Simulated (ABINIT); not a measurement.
The system is HgS.

```
Hg S
1.0
     0.00000    2.79076    2.79076
     2.79076    0.00000    2.79076
     2.79076    2.79076    0.00000
Hg S
1 1
Direct
  0.00000 0.00000 0.00000
  0.50000 0.50000 0.50000
```

Measurements of this composition are mostly on another form, of space group No. 152.

Base run:

* Program: ABINIT 10.8.3 (patched build)
* Functional: PBEsol
* Potentials or basis: PseudoDojo NC SR PBEsol v0.4 stringent
* Cutoff: 1197 eV
* k mesh: 8 × 8 × 8
* Occupations: fermi-dirac, width 0.05 eV
* Spin: no spin polarisation

Its results: band gap on the k mesh none (metal or under the smearing width); pressure -5.0 GPa.

The run is repeated on the same cell with these changes: functional from PBEsol to SCAN; potentials or basis from PseudoDojo NC SR PBEsol v0.4 stringent to JTH PAW PBE v2.0; cutoff from 1197 eV to 653 eV; valence electrons from 26 to 18. What comes out?

Band gap on the k mesh none (metal or under the smearing width); pressure -3.1 GPa.

Caveats: spin-orbit coupling is left out, which moves the levels of the heavy elements; the PAW data sets were made with another functional, which shifts forces and pressure a little (some runs).

Wall time of the runs with 2 atoms in the input: PBEsol band structure, 5.5 min; SCAN band structure, 8.9 min. They ran on one thread of Arm Neoverse V1. Launch command: `abinit run.abi > log 2>&1`. This isn't a like-for-like benchmark. The hosts were shared, so the times are rough.
